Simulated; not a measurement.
## KBrF4 (I4/mcm) at 2 levels of theory

One geometry, relaxed with PBE; plane waves with PAW potentials, scalar-relativistic. No spin polarisation. Gaps are the least over mesh and band path; pressure is positive in compression.

```cif
data_structure
_symmetry_space_group_name_H-M 'I4/mcm'
_symmetry_Int_Tables_number 140
_cell_length_a 6.3528
_cell_length_b 6.3528
_cell_length_c 11.3225
_cell_angle_alpha 90.000
_cell_angle_beta 90.000
_cell_angle_gamma 90.000
_cell_volume 456.95
loop_
_atom_site_label
_atom_site_type_symbol
_atom_site_symmetry_multiplicity
_atom_site_Wyckoff_symbol
_atom_site_fract_x
_atom_site_fract_y
_atom_site_fract_z
_atom_site_occupancy
K1 K 4 a 0.50000 0.50000 0.25000 1
Br1 Br 4 d 0.50000 0.00000 0.00000 1
F1 F 16 l 0.34762 0.84762 0.12101 1
```

| level | cutoff (eV) | k mesh | gap (eV) | pressure (GPa) |
| --- | --- | --- | --- | --- |
| PBE | 420 | 6×6×6 | 3.22 | 0.0 |

Q: What comes out on the same cell with PBEsol?

A:
```json
{"level": "PBEsol", "cutoff (eV)": "420", "k mesh": "6×6×6", "gap (eV)": "3.16", "pressure (GPa)": "-2.0"}
```

The cell was found by a structure search, and a cell as deposited in COD relaxes into it.

Wall-clock times with 12 atoms in the input, where recorded: PBE cell relaxation (4 runs), 47 s to 2.4 min each; PBE single point, 2.3 min; PBEsol single point, 2.4 min. They ran on one thread of Arm Neoverse V1. This isn't a like-for-like benchmark. The hosts were shared with other jobs. The program was a development build.
